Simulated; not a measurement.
# CaSi2: a trial structure relaxed, part 2 of 2

The task: take a trial cell of CaSi2 to zero force and stress.

DFT PBE, scalar-relativistic, plane waves, PAW.

**4. Final relaxation**

The end of the coarse run is made exact in the group found at a tolerance of 0.06 Å and reduced to its primitive cell.

File input.yaml:

```yaml
crystal:
  lattice:
    - [4.1103211796, 0.0, 0.0]
    - [-2.0551605898, 3.5596425592, 0.0]
    - [0.0, 0.0, 4.252860441]
  atoms:
    - { symbol: Ca, position: [0.0, 0.0, 0.0] }
    - { symbol: Si, position: [0.3333333333, 0.6666666667, 0.5] }
    - { symbol: Si, position: [0.6666666667, 0.3333333333, 0.5] }
basis:
  ecutwfc: 420
kpoints:
  mp_grid: { grid: [12, 12, 12] }
hamiltonian:
  xc: pbe
scf:
  occupations: { method: gaussian, width: 0.1 }
output:
  forces: true
  stress: true
  eigenvalues: true
  write_density: true
  write_potential: true
  elf: true
  volumetric_format: npy
relax:
  adjacent_minimum: "off"
  f_tol: 0.01
  max_steps: 80
  cell: { stress_tol: 0.05 }
```

Started as:

```console
dft run input.yaml --threads 1 --pin off --max-ram 2048MiB --backend cpu --events-out ev --progress --plain --runs-dir out
```

The log of the run, cut to the lines that bear on the results:

```text
Warning: RAYON_NUM_THREADS=1 ignored (pool sized by the plan → 1); use --threads N
[...]
Pseudopotentials: kind: paw
Pseudopotential: Ca, paw, valence charge 10, recommended cutoff 420 eV (normal), Ca.paw
Pseudopotential: Si, paw, valence charge 4, recommended cutoff 420 eV (normal), Si.paw
Functional definition: PBE
[...]
Crystal: 3 atoms, lattice volume = 62.225 Å³
Basis set: ecut = 420 eV, 1203 PW (Γ), exchange–correlation on 60×60×60 points (8 copies of the dense FFT grid, shifted against one another)
Bands: 13, of which v1, the nominal top of the filled ones, is band 9 counted from 1 (8 counted from 0)
Symmetry: 24 space group operations
Space group: P6/mmm (ITA 191), of the structure as read, at distance tolerance 4.0e-5 Å
k-points: 133 of 1728
[...]
SCF iter   1: F=—  HF=-3089.396843 eV  |F-HF|=—  |Δ(HF+E_count)|=         —  Δρ=2.74e-3  dr2=1.56e-2  ethr=1.77e-3  ⟨swp⟩=6.6  Hψ=11992  notcnv=0
[...]
        0.000000       0.016142      -0.000000
       -0.000000      -0.000000       0.033195
  P = ⅓ Tr σ = 0.0218 GPa (0.218 kbar)
--- Band table (eV; the first three rows and the last of 133) ---
  k-point 0: bands = ["-32.5786", "-13.6569", "-13.5801", "-13.5801", "-3.3607", "5.6224", "5.6224", "5.7424", "7.5359", "8.0701", "9.6299", "9.6299", "11.9416"]
[...]
--- Relaxed structure (3 steps of the walk, 3 accepted, 1 SCFs on fresh bases) ---
  F+E_penalty+E_count = -3089.39329071 eV   max|allowed force component| = 4.749e-16 eV/Å   (the final SCF, on the basis selected at the relaxed cell)
  cell:  # Å, volume = 61.9505 Å³
    - [4.088297557678446, 0.0, -1.331794524946543e-34]
    - [-2.044148778839223, 3.540569543179411, 6.513741605860114e-20]
    - [-1.377978995615613e-34, 7.782251599020585e-20, 4.279853583773354]
  atoms:
    - { symbol: Ca, position: [-2.7900029691223122e-36, 3.6069725397885836e-35, -7.24454326306137e-71] }
    - { symbol: Si, position: [0.3333333333333333, 0.6666666666666666, 0.5] }
    - { symbol: Si, position: [0.6666666666666666, 0.3333333333333333, 0.5] }
```

It took 28 s on 1 thread of AMD EPYC 7R43 (Zen 3), shared host; peak memory 0.46 GiB.

Step by step:

```
step  E - E(step 1) (eV/cell)  largest force component (eV/Å)  pressure (GPa)  volume (Å³)
   1                   0.0000                          0.0000           -0.34        62.22
   2                  -0.0012                          0.0000           -0.23        62.18
   3                  -0.0016                          0.0000            0.02        61.95
   4                  -0.0016                          0.0000            0.02        61.95
```

Step 1 is the start. Step 4 repeats the geometry before it on a plane-wave basis chosen anew for that cell, so its energy need not be comparable with the rows above.

|  | before | after | change |
| --- | --- | --- | --- |
| a (Å) | 4.110 | 4.088 | -0.5 % |
| b (Å) | 4.110 | 4.088 | -0.5 % |
| c (Å) | 4.253 | 4.280 | +0.6 % |
| volume (Å³/atom) | 20.74 | 20.65 | -0.4 % |
| shortest distance (Å) | 2.373 | 2.360 | -0.5 % |
| space group (0.01 Å) | P6/mmm | P6/mmm | same |

The run keeps the 24 symmetry operations of the start, so it could not have lowered the symmetry.

Density in a lattice plane of the grid's cell (edges 4.09 and 4.09 Å, at 0.500 of the third edge), which holds Si.

Values in e/Å³, 12 rows by 12 columns:
```
0.07 0.09 0.14 0.24 0.38 0.48 0.48 0.38 0.24 0.14 0.09 0.07
0.10 0.14 0.23 0.34 0.38 0.38 0.39 0.34 0.23 0.14 0.10 0.09
0.17 0.24 0.34 0.31 0.17 0.18 0.31 0.34 0.24 0.17 0.14 0.14
0.29 0.38 0.38 0.17 0.05 0.17 0.38 0.38 0.29 0.24 0.23 0.24
0.42 0.48 0.38 0.18 0.17 0.38 0.48 0.43 0.38 0.34 0.34 0.38
0.49 0.48 0.39 0.31 0.38 0.48 0.49 0.48 0.38 0.31 0.39 0.48
0.42 0.38 0.34 0.34 0.38 0.43 0.48 0.38 0.17 0.18 0.38 0.48
0.29 0.24 0.23 0.24 0.29 0.38 0.38 0.17 0.05 0.17 0.38 0.38
0.17 0.14 0.14 0.17 0.24 0.34 0.31 0.18 0.17 0.31 0.34 0.24
0.10 0.09 0.10 0.14 0.23 0.34 0.39 0.38 0.38 0.34 0.23 0.14
0.07 0.07 0.09 0.14 0.24 0.38 0.48 0.48 0.38 0.24 0.14 0.09
0.06 0.07 0.10 0.17 0.29 0.42 0.49 0.42 0.29 0.17 0.10 0.07
```
Columns run along the first of these edges and rows up along the second, over one cell in 12 and 12 even steps from the bottom left corner. Atoms in the plane (fractional): Si at (0.33, 0.67), Si at (0.67, 0.33).

ELF in the same plane.

Ten even steps from ' ' (0.17) to '@' (0.84):
```
      ..::--++**%%@@@@@@@@@@%%##**==--::..      
    ..::--==**##%%%%@@@@@@%%%%##++==--....      
....::--==++********************++==--::....    
::--==++++++++==--------==++****++==--::::......
==++++****==--..::::....--==******++==----------
****####++--..::==--..::==**####**++++========++
##%%%%##++--::--++--::==**%%%%%%##****++++****##
@@@@@@%%++--..::::::==##%%@@@@%%%%##******####%%
@@@@@@%%++--....::++##@@@@@@@@@@##**++++**##%%@@
@@@@@@%%++------++##@@@@@@@@@@##++------++%%@@@@
@@@@%%##**++++**##@@@@@@@@@@##++::....--++%%@@@@
@@%%####******##%%%%@@@@%%##==::::::..--++%%@@@@
####****++++****##%%%%%%**==::--++--::--++##%%%%
**++========++++**####**==::..--==::..--++####**
==----------==++******==--....::::..--==****++++
::......::::--==++****++==--------==++++++++==--
..    ....::--==++********************++==--::..
        ....--==++##%%%%@@@@@@%%%%##**==--::..  
        ..::--==**##%%@@@@@@@@@@%%**++--::..    
        ..::==++##%%@@@@@@@@@@%%##++==::..      
```
Columns run along the first of these edges and rows up along the second, over one cell in 24 and 20 even steps from the bottom left corner. Atoms in the plane (fractional): Si at (0.33, 0.67), Si at (0.67, 0.33).

Both are smooth fields of the valence electrons: close to the nuclei they are not physical.

Outside the cores ELF peaks at 0.84 on the Si–Si line, 1.2 Å from Si; 0.83 beside Si, off the lines to its neighbours, 1.0 Å from Si.

**5. Changed: preconditioner local_kerker**

File input.yaml:

```yaml
crystal:
  lattice:
    - [4.0882975577, 0.0, 0.0]
    - [-2.0441487788, 3.5405695432, 0.0]
    - [0.0, 0.0, 4.2798535838]
  atoms:
    - { symbol: Ca, position: [0.0, 0.0, 0.0] }
    - { symbol: Si, position: [0.3333333333, 0.6666666667, 0.5] }
    - { symbol: Si, position: [0.6666666667, 0.3333333333, 0.5] }
basis:
  ecutwfc: 420
kpoints:
  mp_grid: { grid: [12, 12, 12] }
hamiltonian:
  xc: pbe
scf:
  occupations: { method: gaussian, width: 0.1 }
  mixing: { preconditioner: local_kerker }
output:
  forces: true
  eigenvalues: true
  stress: true
```

Started as:

```console
dft run input.yaml --threads 1 --pin off --max-ram 2048MiB --backend cpu --events-out ev --progress --plain --runs-dir out
```

The log of the run, cut to the lines that bear on the results:

```text
Warning: RAYON_NUM_THREADS=1 ignored (pool sized by the plan → 1); use --threads N
[...]
Pseudopotentials: kind: paw
Pseudopotential: Ca, paw, valence charge 10, recommended cutoff 420 eV (normal), Ca.paw
Pseudopotential: Si, paw, valence charge 4, recommended cutoff 420 eV (normal), Si.paw
Functional definition: PBE
[...]
Crystal: 3 atoms, lattice volume = 61.950 Å³
Basis set: ecut = 420 eV, 1203 PW (Γ), exchange–correlation on 60×60×60 points (8 copies of the dense FFT grid, shifted against one another)
Bands: 13, of which v1, the nominal top of the filled ones, is band 9 counted from 1 (8 counted from 0)
Symmetry: 24 space group operations
Space group: P6/mmm (ITA 191), of the structure as read, at distance tolerance 4.0e-5 Å
k-points: 133 of 1728
[...]
SCF iter   1: F=—  HF=-3089.398444 eV  |F-HF|=—  |Δ(HF+E_count)|=         —  Δρ=2.76e-3  dr2=1.59e-2  ethr=1.77e-3  ⟨swp⟩=6.6  Hψ=11994  notcnv=0
[...]
the search or the solves at the SCF's close seem to have found levels that the self-consistency loop had missed (the run counts 1). By its estimate they hold under 1e-12 electrons; where the run keeps them, the occupations were computed again with them
[...]
SCF converged after 6 iterations
Free energy (F): -3089.393291 eV
[...]
E sigma→0 (E₀):  -3089.388261 eV
Entropy (-TS):   -0.010059 eV (-3.353 meV/atom)
Fermi energy:    8.308828 eV
[...]
--- Forces (eV/Å), atoms counted from 1 ---
  atom   1  Ca     0.00000000    -0.00000000     0.00000000
  atom   2  Si     0.00000000     0.00000000    -0.00000000
  atom   3  Si    -0.00000000    -0.00000000     0.00000000
[...]
--- Stress (GPa, compression-positive) ---
        0.016136      -0.000000       0.000000
       -0.000000       0.016136       0.000000
        0.000000       0.000000       0.033138
  P = ⅓ Tr σ = 0.0218 GPa (0.218 kbar)
--- Band table (eV; the first three rows and the last of 133) ---
  k-point 0: bands = ["-32.5787", "-13.6570", "-13.5802", "-13.5802", "-3.3607", "5.6224", "5.6224", "5.7424", "7.5359", "8.0701", "9.6299", "9.6299", "11.9415"]
[...]
```

Run time: 9.9 s. Hardware: 1 thread of AMD EPYC 7R43 (Zen 3), shared host; peak memory 0.42 GiB.

```csv
run,ending,energy change,pressure (GPa),gap (eV),force (eV/Å),cycles,time
step 4,converged,0,0.0,0.00,0.00,-,28 s
variant,converged,0.0 meV/atom,0.0,0.00,0.00,6,9.9 s
```

The changed mixing doesn't alter the result here (within 0.5 meV/atom).

**6. Results**

What follows sums up all 2 parts. Changes of volume or cell count from the first structure of part 1.

| quantity | value |
| --- | --- |
| symmetry at the end (tolerance 0.05 Å) | space group P6/mmm (No. 191) |
| conventional cell | a = 4.088 Å, b = 4.088 Å, c = 4.280 Å, α = 90.00°, β = 90.00°, γ = 120.00° |
| volume | 20.65 Å³/atom |
| energy over the elements | -0.30 eV/atom |
| gap on the mesh | none (metal) |

What this shows: The space group P6/mmm (No. 191) is kept, and the volume per atom grows by 101.2 % from the first guess. A negative formation energy is needed for stability but isn't enough; other structures and compounds were not set against it here. No finished test with a distortion of lower symmetry is shown, so the end may be a saddle point.
